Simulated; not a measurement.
# HfO2: the effect of functional

The system is HfO2.

```xyz
6
Lattice="3.5580 0.0000 0.0000 0.0000 3.5580 0.0000 0.0000 0.0000 5.1719" Properties=species:S:1:pos:R:3 pbc="T T T"
Hf    0.0000    0.0000    0.0000
Hf    1.7790    1.7790    2.5859
O     0.0000    1.7790    1.0199
O     1.7790    0.0000    1.5660
O     1.7790    0.0000    4.1519
O     0.0000    1.7790    3.6059
```

Measurements of this composition are mostly on another form, of space group No. 14.

Alike in all runs:

| Property | Result |
| --- | --- |
| Program | unnamed code |
| Task | band structure |
| Potentials or basis | all-electron LAPW, scalar-relativistic |
| Cutoff | 409 eV |
| Basis error allowed | 0.002 eV/atom |
| k mesh | 8 × 8 × 5 |
| Occupations | fermi-dirac, width 0.05 eV |
| Spin | no spin polarisation |

Problem. One run gave: gap on the mesh 4.65 eV; pressure 1.9 GPa; largest force 0.09 eV/Å. Which functional did it use?
A. r2SCAN
B. PBE
C. LDA
D. PBEsol

Solution. D.

```tsv
functional	gap on the mesh (eV)	pressure (GPa)	largest force (eV/Å)
PBEsol	4.65	1.9	0.09
LDA	4.56	-4.6	0.03
r2SCAN	5.31	4.1	0.06
PBE	4.77	10.0	0.14
```

Caveats: spin-orbit coupling is left out, which moves the levels of the heavy elements.

A k mesh can miss the band edges.

Not every run made on this cell is shown here.

Wall-clock times with 6 atoms in the input: PBEsol band structure, 19 s; r2SCAN band structure, 20 s; LDA band structure, 20 s; PBE band structure, 21 s. They ran on 4 threads of Intel Xeon 6975P-C (Granite Rapids). This isn't a like-for-like benchmark. The hosts were shared with other jobs. The program was a development build.
